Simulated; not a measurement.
PtRh: what changed settings do

The reference input for the program (plane-wave DFT with PAW):

```yaml
crystal:
  lattice:
    - [1.370260657, 0.7911203592, 4.4762400203]
    - [-1.370260657, 0.7911203592, 4.4762400203]
    - [0.0, -1.5822407183, 4.4762400203]
  atoms:
    - { symbol: Rh, position: [0.5, 0.5, 0.5] }
    - { symbol: Pt, position: [0.0, 0.0, 0.0] }
basis:
  ecutwfc: 420
kpoints:
  mp_grid: { grid: [12, 12, 12] }
hamiltonian:
  xc: pbe
scf:
  occupations: { method: gaussian, width: 0.1 }
output:
  forces: true
  stress: true
  eigenvalues: true
```

Command:

```bash
dft run input.yaml --threads 1 --pin off --max-ram 1331MiB --backend cpu --events-out ev --progress --plain --runs-dir out
```

The run converges in 6 SCF iterations on 189 irreducible k-points: pressure 5.29 GPa, no gap. The run took 6.1 s on 1 thread of Intel(R) Xeon(R) Platinum 8259CL CPU @ 2.50GHz (Skylake/Cascade Lake) (shared host), peak memory 0.44 GiB.

Settings here are deliberately varied, not converged. Each trial's input is given as a difference from the reference's; energies are extrapolated to zero smearing where there is one, and pressure is positive in compression. Charged cells sit in a uniform background, and their pressures hang on that convention.

Trial 1:

```diff
+total_charge: 35
 basis:
-  ecutwfc: 420
+  ecutwfc: 40
 scf:
-  occupations: { method: gaussian, width: 0.1 }
+  occupations: { method: cold, width: "0.01 Ry" }
+  convergence: { dr2_threshold: "1e-4 eV" }
+  max_iter: 65
```

The program refuses the input:

```text
Error: inconsistent input (total_charge): 35 leaves 0.000 electrons of the 35 valence electrons — a charged cell must keep at least one electron
```

Next try, with these keys changed back:

```diff
-total_charge: 35
```

The program refuses the input:

```text
Error: inconsistent input (basis.ecutwfc, kpoints): the smallest per-k basis holds n_pw = 14 plane waves (k-point 34, counted from 0 among those solved) but the deck needs at least 19 band(s) per channel, and no run solves more bands than the smallest per-k basis has plane waves …
```

Next try, with these keys changed back:

```diff
 basis:
-  ecutwfc: 40
+  ecutwfc: 420
```

The run converges in 4 SCF iterations on 189 irreducible k-points: energy 0.33 meV per atom above the reference, pressure 5.20 GPa, no gap. It took 6.3 s. It warns that the SCF threshold is loose for the forces; that the SCF threshold is loose for the stress.

Trial 2 (strained):

```diff
 crystal:
   lattice:
-    - [1.370260657, 0.7911203592, 4.4762400203]
-    - [-1.370260657, 0.7911203592, 4.4762400203]
-    - [0.0, -1.5822407183, 4.4762400203]
+    - [1.3617863302, 0.7478853564, 4.4865866007]
+    - [-1.3892639306, 0.7617524862, 4.4925471627]
+    - [-0.0017295135, -1.6053742418, 4.5064871126]
 kpoints:
-  mp_grid: { grid: [12, 12, 12] }
+  mp_grid: { grid: [6, 12, 4] }
```

The run converges in 6 SCF iterations on 148 irreducible k-points: energy 4.71 meV per atom above the reference, pressure 4.82 GPa, no gap. It took 7.7 s.

Trial 3:

```diff
 basis:
-  ecutwfc: 420
+  ecutwfc: 310
 hamiltonian:
-  xc: pbe
+  xc: pbesol
```

The run converges in 6 SCF iterations on 189 irreducible k-points: pressure -5.73 GPa, no gap. It took 6 s. It warns that the cutoff lies under the recommended one, 420 eV for these potentials.

Trial 4:

```diff
+total_charge: 0.1
```

The run converges in 6 SCF iterations on 189 irreducible k-points: pressure 4.90 GPa (with the neutralising background of the charged cell), no gap. It took 6.7 s.

Trial 5:

```diff
 basis:
-  ecutwfc: 420
+  ecutwfc: "21 Ha"
 hamiltonian:
+  dispersion: d4
```

The run converges in 6 SCF iterations on 189 irreducible k-points: pressure -2.76 GPa, no gap. It took 9 s.

Trial 6:

```diff
 crystal:
   atoms:
-    - { symbol: Rh, position: [0.5, 0.5, 0.5] }
-    - { symbol: Pt, position: [0.0, 0.0, 0.0] }
+    - { symbol: Rh, position: [0.5, 0.5, 0.5], spin: -5.0 }
+    - { symbol: Pt, position: [0.0, 0.0, 0.0], spin: 5.0 }
 kpoints:
-  mp_grid: { grid: [12, 12, 12] }
+  mp_grid: { grid: [2, 1, 13] }
 scf:
-  occupations: { method: gaussian, width: 0.1 }
+  occupations: { method: methfessel_paxton, width: 0.22 }
+  lower_state_search: "off"
 output:
+  populations: true
+magnetization:
+  spin_polarized: true
```

The run converges in 19 SCF iterations on 14 irreducible k-points: energy 340 meV per atom above the reference, pressure 11.19 GPa, no gap, cell moment -0.88 μB. It took 3.5 s. It warns that the starting moments were lost; that the state wasn't tested for a lower one; that the mesh lowers the symmetry.